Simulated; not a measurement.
input.yaml

```yaml
crystal:
  lattice:
    - [7.2091113498, 0.0, 0.0]
    - [0.0, 5.0976115218, 0.0]
    - [0.0, 0.0, 25.6955335124]
  atoms:
    - { symbol: Hf, position: [0.25, 0.5, 0.3113381552] }
    - { symbol: Hf, position: [0.75, 0.5, 0.3113381552] }
    - { symbol: O, position: [0.5, 0.75, 0.3113381552] }
    - { symbol: O, position: [0.0, 0.75, 0.3113381552] }
    - { symbol: O, position: [0.5, 0.25, 0.3113381552] }
    - { symbol: O, position: [0.0, 0.25, 0.3113381552] }
    - { symbol: Hf, position: [0.5, 0.0, 0.3814778873] }
    - { symbol: Hf, position: [0.0, 0.0, 0.3814778873] }
    - { symbol: O, position: [0.75, 0.25, 0.3814778873] }
    - { symbol: O, position: [0.25, 0.25, 0.3814778873] }
    - { symbol: O, position: [0.75, 0.75, 0.3814778873] }
    - { symbol: O, position: [0.25, 0.75, 0.3814778873] }
    - { symbol: Hf, position: [0.7511987283, 0.5110962396, 0.4522451458] }
    - { symbol: Hf, position: [0.2475811598, 0.4770474648, 0.4562623808] }
    - { symbol: O, position: [0.0119755548, 0.7147268527, 0.4511261143] }
    - { symbol: O, position: [0.4847997682, 0.7139539871, 0.4495018671] }
    - { symbol: O, position: [-0.0177072245, 0.2182290793, 0.4525490934] }
    - { symbol: O, position: [0.5259897694, 0.2218663648, 0.4570872139] }
    - { symbol: Hf, position: [0.0125435833, -0.0297971863, 0.5176781497] }
    - { symbol: Hf, position: [0.4754613752, -0.0370654358, 0.5176140487] }
    - { symbol: O, position: [0.2471785804, 0.2177665312, 0.5177233137] }
    - { symbol: O, position: [0.825246505, 0.3165147744, 0.5373315803] }
    - { symbol: O, position: [0.2491090427, 0.7276924551, 0.5258607436] }
    - { symbol: O, position: [0.7431491821, 0.8053217055, 0.5097321031] }
    - { symbol: O, position: [0.5826597804, 1.1015335452, 0.5894843469] }
    - { symbol: S, position: [0.7793078365, 1.2258158794, 0.5956057644] }
    - { symbol: O, position: [0.9239384393, 1.0003014863, 0.5985388731] }
basis:
  ecutwfc: 420
kpoints:
  mp_grid: { grid: [2, 3, 1] }
hamiltonian:
  xc: pbe
scf:
  occupations: { method: gaussian, width: 0.05 }
output:
  forces: true
  eigenvalues: true
  write_density: true
  volumetric_format: npy
efield:
  axis: 3
  dipole_correction: true
  ramp_width: 0.04
```

Launched with
```bash
dft run input.yaml --threads 4 --pin off --max-ram 10240MiB --backend cpu --events-out ev --progress --plain --runs-dir out
```

Method: DFT PBE, scalar-relativistic, plane waves, PAW.

Part of what the program printed, abridged (iterations and final results):

```
SCF iter   1: F=—  HF=-136921.019058 eV  |F-HF|=—  |Δ(HF+E_count)|=         —  Δρ=3.25e-3  dr2=1.29e-1  ethr=1.77e-3  p=-0.397 e·Å  D=-7.62e-2 V/Å  ΔV_dip=1.96 eV  dr2_dipole=1.13e-2  V_vac-E_F(+/−)=5.17/3.21 eV  ⟨swp⟩=7.0  Hψ=3091  notcnv=0  defer=56
efield: sawtooth ramp at fractional position 0.9349 (placed from the atoms, in the widest stretch of the axis that holds none; the zero of the levels goes with the place), width 0.0400; the density the first Hamiltonian is built on has a dipole p = -0.397 e·Å; the dipole correction subtracts the counter field D = -7.62e-2 V/Å, which shifts the + side's vacuum level by +1.96 eV against the − side's; the planar-averaged density in the ramp window peaks in size at 4.2e-6 e/Å³
SCF iter   2: F=—  HF=-136921.002841 eV  |F-HF|=—  |Δ(HF+E_count)|=   1.62e-2  Δρ=2.03e-3  dr2=2.67e-2  ethr=4.01e-5  p=-0.490 e·Å  D=-9.40e-2 V/Å  ΔV_dip=2.41 eV  dr2_dipole=9.27e-5  V_vac-E_F(+/−)=5.29/2.88 eV  ⟨swp⟩=2.0  Hψ=1529  notcnv=0  defer=111
SCF iter   3: F=—  HF=-136921.001492 eV  |F-HF|=—  |Δ(HF+E_count)|=   1.35e-3  Δρ=7.92e-4  dr2=4.91e-3  ethr=8.30e-6  p=-0.491 e·Å  D=-9.41e-2 V/Å  ΔV_dip=2.42 eV  dr2_dipole=4.00e-5  V_vac-E_F(+/−)=5.27/2.86 eV  ⟨swp⟩=2.0  Hψ=1179  notcnv=0  defer=111
SCF iter   4: F=—  HF=-136921.003644 eV  |F-HF|=—  |Δ(HF+E_count)|=   2.15e-3  Δρ=3.84e-4  dr2=1.27e-3  ethr=1.53e-6  p=-0.502 e·Å  D=-9.61e-2 V/Å  ΔV_dip=2.47 eV  dr2_dipole=1.21e-4  V_vac-E_F(+/−)=5.22/2.75 eV  ⟨swp⟩=3.0  Hψ=1231  notcnv=0  defer=111
SCF iter   5: F=—  HF=-136921.003781 eV  |F-HF|=—  |Δ(HF+E_count)|=   1.38e-4  Δρ=9.61e-5  dr2=6.85e-5  ethr=3.94e-7  p=-0.513 e·Å  D=-9.83e-2 V/Å  ΔV_dip=2.53 eV  dr2_dipole=8.63e-10  V_vac-E_F(+/−)=5.24/2.72 eV  ⟨swp⟩=2.0  Hψ=1197  notcnv=0  defer=111
SCF iter   6: F=—  HF=-136921.002958 eV  |F-HF|=—  |Δ(HF+E_count)|=   8.24e-4  Δρ=4.50e-5  dr2=1.73e-5  ethr=2.13e-8  p=-0.514 e·Å  D=-9.85e-2 V/Å  ΔV_dip=2.53 eV  dr2_dipole=3.00e-7  V_vac-E_F(+/−)=5.24/2.71 eV  ⟨swp⟩=2.5  Hψ=1390  notcnv=0  defer=111
SCF iter   7: F=—  HF=-136921.002963 eV  |F-HF|=—  |Δ(HF+E_count)|=   4.95e-6  Δρ=1.80e-5  dr2=2.54e-6  ethr=5.36e-9  p=-0.514 e·Å  D=-9.86e-2 V/Å  ΔV_dip=2.53 eV  dr2_dipole=3.52e-8  V_vac-E_F(+/−)=5.24/2.71 eV  ⟨swp⟩=2.0  Hψ=1181  notcnv=0  defer=111
SCF iter   8: F=—  HF=-136921.002964 eV  |F-HF|=—  |Δ(HF+E_count)|=   9.10e-7  Δρ=6.19e-6  dr2=2.99e-7  ethr=7.88e-10  p=-0.514 e·Å  D=-9.86e-2 V/Å  ΔV_dip=2.53 eV  dr2_dipole=4.12e-10  V_vac-E_F(+/−)=5.24/2.71 eV  ⟨swp⟩=3.0  Hψ=1265  notcnv=0  defer=111
SCF iter   9: F=-136921.002964 eV  HF=-136921.002964 eV  |F-HF|=3.51e-8  |Δ(HF+E_count)|=   1.46e-7  Δρ=2.29e-6  dr2=4.09e-8  ethr=3.11e-11  p=-0.514 e·Å  D=-9.86e-2 V/Å  ΔV_dip=2.53 eV  dr2_dipole=1.43e-10  V_vac-E_F(+/−)=5.24/2.71 eV  ⟨swp⟩=17.5  Hψ=4354  notcnv=0
SCF 1 converged in 9 iterations: F = -136921.002964 eV  dr2 = 4.09e-8
SCF converged after 9 iterations
Free energy (F): -136921.002964 eV
Harris-Foulkes:  -136921.002964 eV  (|F-HF|=3.51e-8)
Internal energy: -136921.002964 eV  (E = F + TS)
E sigma→0 (E₀):  -136921.002964 eV
Fermi energy:    2.339742 eV
Dipole field:    D = -0.098570 V/Å  (p = -0.514388 e·Å, saw-weighted, corrected)
Work function:   Φ+ = 5.2409 eV   Φ− = 2.7081 eV
Levels:          The Fermi level and band energies are counted from a zero that moves with the ramp; work functions are not
--- Per-component energies (eV) ---
  E_band       = -4386.137845
  E_kinetic    = 6608.615066
  E_local      = -585828.799066  (includes V_loc(G=0)·N_el)
  E_nonlocal   = -9056.179108
  E_hartree    = 288521.907615
  E_xc         = -3816.757453
  E_vxc        = -3900.540336  (∫ρ·V_xc dr)
  E_paw        = -58854.097087  (= ΣΔE_a)
  E_vpaw       = 10770.143095  (= ΣTr[D̂ρ^β])
  E_aug_tail   = 0.044191  (compensation charges beyond the density's cutoff)
  E_efield     = 0.025352  (sawtooth field / dipole correction)
  E_vefield    = -23.226268  (∫n·V_field dr)
  E_ewald      = 225504.237527
  E_smearing   =  0.000000  (= −TS)
--- Forces (eV/Å), atoms counted from 1 ---
  atom   1  Hf    -0.05501285     0.44899835     4.53986646
  atom   2  Hf     0.05421653    -0.20849700     4.20882824
  atom   3  O      0.19335307    -1.04967843    -0.88822856
  atom   4  O     -0.20182652    -1.21537425    -1.09104202
  atom   5  O     -0.05043986     0.98191078    -0.84319882
  atom   6  O      0.05482223     0.97203476    -0.79386168
  atom   7  Hf    -0.20158919    -0.32703879    -2.11994377
  atom   8  Hf     0.28749390    -0.25882798    -2.24148214
  atom   9  O     -0.23791213     0.84760790    -0.91268709
  atom  10  O      0.28612151     0.34558000     0.62967041
  atom  11  O      0.03828128    -0.37014682     0.45373496
  atom  12  O     -0.16625759    -0.16366579    -0.94242009
  atom  13  Hf     0.00343826     0.00313536     0.00045739
  atom  14  Hf     0.00090889    -0.00274243    -0.00542573
  atom  15  O      0.00309696    -0.00019165    -0.00216920
  atom  16  O      0.00029233    -0.00034214     0.00152209
  atom  17  O     -0.00167614     0.00064555    -0.00011652
  atom  18  O      0.00102163    -0.00336612     0.00366559
  atom  19  Hf    -0.00358622    -0.00414797    -0.01025313
  atom  20  Hf    -0.00196381     0.00286547    -0.00593562
  atom  21  O     -0.00228262     0.00304103     0.00183258
  atom  22  O     -0.00072430    -0.00016673     0.00407873
  atom  23  O     -0.00042111     0.00089461     0.00611770
  atom  24  O      0.00238537    -0.00482346     0.00063096
  atom  25  O     -0.00213575    -0.00011275     0.00169761
  atom  26  S     -0.00153178     0.00661690     0.00299742
  atom  27  O      0.00192296    -0.00418653     0.00164985
--- Band table (eV) ---
  k-point 0: bands = ["-61.0598", "-61.0139", "-60.6382", "-60.4928", "-60.4146", "-60.3563", "-60.1943", "-60.1705", "-29.9449", "-29.8823", "-29.6724", "-29.5931", "-29.5830", "-29.4824", "-29.4305", "-29.3683", "-29.3626", "-29.2833", "-29.2406", "-29.1812", "-29.1668", "-29.1559", "-29.1478", "-29.0658", "-29.0614", "-29.0133", "-29.0013", "-28.9845", "-28.9683", "-28.9391", "-28.9226", "-28.7498", "-21.0400", "-18.0628", "-17.7676", "-17.6005", "-16.9014", "-16.6084", "-16.4801", "-16.4490", "-16.2864", "-16.2298", "-16.1277", "-15.8048", "-15.7588", "-15.6634", "-15.4246", "-15.2966", "-15.1342", "-14.7343", "-11.0648", "-11.0555", "-11.0174", "-11.0115", "-11.0078", "-10.9761", "-10.9 ...
  k-point 1: bands = ["-61.0598", "-61.0139", "-60.6381", "-60.4928", "-60.4144", "-60.3563", "-60.1944", "-60.1706", "-29.9453", "-29.8808", "-29.6679", "-29.6062", "-29.5844", "-29.4821", "-29.4284", "-29.3629", "-29.3609", "-29.3293", "-29.2370", "-29.1821", "-29.1669", "-29.1461", "-29.1333", "-29.0717", "-29.0582", "-29.0137", "-28.9956", "-28.9834", "-28.9515", "-28.9425", "-28.9266", "-28.7523", "-21.0326", "-18.0622", "-17.6677", "-17.3920", "-16.8899", "-16.7176", "-16.5906", "-16.4735", "-16.3469", "-16.3243", "-16.0436", "-15.8877", "-15.8064", "-15.5195", "-15.4147", "-15.4085", "-15.0289", "-14.9406", "-11.0647", "-11.0570", "-11.0172", "-11.0105", "-11.0095", "-10.9754", "-10.9 ...
  k-point 2: bands = ["-61.0597", "-61.0140", "-60.6382", "-60.4927", "-60.4146", "-60.3563", "-60.1941", "-60.1708", "-29.9442", "-29.8815", "-29.6563", "-29.6093", "-29.4943", "-29.4584", "-29.4250", "-29.4067", "-29.3329", "-29.3066", "-29.2718", "-29.2113", "-29.1621", "-29.1400", "-29.1233", "-29.0947", "-29.0614", "-29.0252", "-29.0052", "-28.9690", "-28.9655", "-28.9413", "-28.9154", "-28.8177", "-21.0339", "-18.0852", "-17.6587", "-17.2683", "-17.2258", "-16.6387", "-16.5588", "-16.3686", "-16.3512", "-16.0600", "-16.0436", "-15.8257", "-15.7073", "-15.6814", "-15.5302", "-15.4811", "-14.9585", "-14.9228", "-11.0648", "-11.0550", "-11.0173", "-11.0091", "-11.0075", "-10.9757", "-10.9 ...
  k-point 3: bands = ["-61.0597", "-61.0139", "-60.6381", "-60.4927", "-60.4145", "-60.3563", "-60.1942", "-60.1708", "-29.9441", "-29.8815", "-29.6586", "-29.6119", "-29.4953", "-29.4612", "-29.4246", "-29.4069", "-29.3414", "-29.3175", "-29.2651", "-29.2065", "-29.1803", "-29.1348", "-29.1191", "-29.0926", "-29.0647", "-29.0263", "-29.0026", "-28.9687", "-28.9551", "-28.9371", "-28.9166", "-28.8142", "-21.0277", "-18.0746", "-17.6578", "-17.0833", "-17.0080", "-16.6334", "-16.5881", "-16.5450", "-16.4558", "-16.1625", "-16.0344", "-15.8703", "-15.7660", "-15.6953", "-15.4084", "-15.3736", "-15.1198", "-15.0801", "-11.0646", "-11.0566", "-11.0172", "-11.0091", "-11.0075", "-10.9750", "-10.9 ...
```

The calculation finished and met its thresholds.

Time: 35 s on 4 threads of Arm Neoverse V2, on a shared host, peak memory 2.8 GiB.

Spin–orbit coupling is left out, which can shift energies with elements as heavy as these.